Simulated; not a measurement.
## ZnSe: energy above lowest point as volume scale varies

Results calculated with an electronic-structure code, not measured. Free energy against uniform scaling of the volume at fixed shape and fractions; periodic cell, basis, potentials, k mesh and filling as listed.

The cell before it is scaled or strained (space group P4/nmm, No. 129):
```
CELL_PARAMETERS angstrom
4.10770 0.00000 0.00000
0.00000 4.10770 0.00000
0.00000 0.00000 6.07040
ATOMIC_POSITIONS crystal
Zn 0.00000 0.00000 0.00000
Zn 0.50000 0.50000 0.00000
Se 0.00000 0.50000 0.24628
Se 0.50000 0.00000 0.75372
```

Settings of every row: functional LDA; dispersion none; potentials PAW; wave cutoff 500 eV; density cutoff 2000 eV; k mesh 6x6x4; k shift 0x0x0; occupations fixed; smearing width 0 eV; spin none.

Limits: a layered crystal: even scaling strains the bonds within the layers, so this curve is stiffer than the crystal under pressure; the cell comes from a prototype or a list of computed structures and needn't be the stable phase.

```csv
row,volume scale,V (Å³/atom),energy above lowest point (meV/atom)
1,0.88,22.534,?
2,0.92,23.558,0
3,0.96,24.582,10.8
4,1,25.607,35.2
5,1.04,26.631,70.2
6,1.08,27.655,113.6
7,1.12,28.68,163.4
```

Question: what energy above lowest point should row 1 give?

Worked fit of energy above lowest point. Take u = (V_r/V)^(2/3) − 1 with V_r = 26.119 Å³ an atom, which is twice the finite (Eulerian) strain; such expansions in the strain, on which the Birch-Murnaghan equation of state is built, carry the rest volume and the bulk modulus. The shown rows have u = 0.07122, 0.04126, 0.01329, -0.01286, -0.03738, -0.06045. Least squares give energy above lowest point = 51.54 − 1343.91 × u + 8531.8 × u² + 2485 × u³ meV/atom; a parabola predicts inner rows, each left out in turn, worse (root mean square 0.23 against 0.045 meV/atom). All shown rows lie on it to the printed digit. The withheld row has u = 0.10343, so the fit gives 51.54 − 1343.91 × (0.10343) + 8531.8 × (0.10343)² + 2485 × (0.10343)³ = 6.6 meV/atom.

The calculation gave 6.4 meV/atom. The fit lies 0.2 meV/atom (0.12 % of the column's range) above it; its largest miss of a shown row is 0.0 meV/atom. This row lies beyond the range of the fit.

Cost: 7 timed runs behind this (inputs of 4 atoms) needed 4.5 to 5.2 s of wall time each (median 4.8 s), on one thread of Arm Neoverse V2. The hosts were shared, so the times are rough. The program was a development build.
